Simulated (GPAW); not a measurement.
Set up this calculation in GPAW 26.7.0, as an ASE script.

- Task: equation of state
- Functional: BEEF-vdW
- Potentials or basis: GPAW PAW data sets (gpaw-data 1.2.1)
- Cutoff: 600 eV
- Basis: pw
- k mesh: 8 × 8 × 8
- Occupations: fermi-dirac, width 0.05 eV
- Spin: no spin polarisation
- Maxiter: 150
- Eos scales: [0.94, 0.96, 0.98, 1.0, 1.02, 1.04, 1.06]

The structure of AlAs lies in POSCAR:

```
AlAs
1.0
    0.0000000000      2.8304000000      2.8304000000
    2.8304000000      0.0000000000      2.8304000000
    2.8304000000      2.8304000000      0.0000000000
As Al
1 1
Direct
    0.7500000000      0.7500000000      0.7500000000
    0.0000000000      0.0000000000      0.0000000000
```

These files were run (other wordings do the same):

run.py

```python
from ase.eos import EquationOfState
from ase.io import Trajectory, read
from ase.units import GPa
from gpaw import GPAW, PW

atoms = read('POSCAR')

traj = Trajectory('eos.traj', 'w')
volumes, energies = [], []
for x in [0.94, 0.96, 0.98, 1.0, 1.02, 1.04, 1.06]:
    a = atoms.copy()
    a.set_cell(atoms.cell * x**(1 / 3), scale_atoms=True)
    calc = GPAW(mode=PW(600),
                xc={'name': 'BEEF-vdW', 'backend': 'libvdwxc'},
                kpts={'size': (8, 8, 8), 'gamma': True},
                occupations={'name': 'fermi-dirac', 'width': 0.05},
                nbands=11,
                convergence={'density': 1e-05, 'energy': 1e-05},
                maxiter=150,
                txt=f'eos-{x:.2f}.txt')
    a.calc = calc
    energies.append(a.get_potential_energy(force_consistent=True))
    volumes.append(a.get_volume())
    calc.write(f'eos-{x:.2f}.gpw')
    traj.write(a)
    print(f'{x:.2f} {volumes[-1]:10.4f} A^3 {energies[-1]:14.6f} eV', flush=True)

v0, e0, B = EquationOfState(volumes, energies, eos='birchmurnaghan').fit()
print(f'V0 = {v0:.4f} A^3, E0 = {e0:.6f} eV, B0 = {B / GPa:.2f} GPa')
```

Potentials or basis: GPAW PAW data sets (gpaw-data 1.2.1), pw.

Command:

```console
$ OMP_NUM_THREADS=1 python run.py
```

It gave:

```yaml
Equilibrium_volume: 23.83 Å³/atom
Bulk_modulus: 65 GPa
Pressure_derivative_of_the_bulk_modulus: "4.7 (rough: it moves with the points fitted)"
```

Caveat: the PAW data sets were made with another functional, which shifts forces and pressure a little.

It took 43 s on 1 thread of Intel(R) Xeon(R) 6975P-C (Granite Rapids) (shared host), peak memory 0.32 GiB.
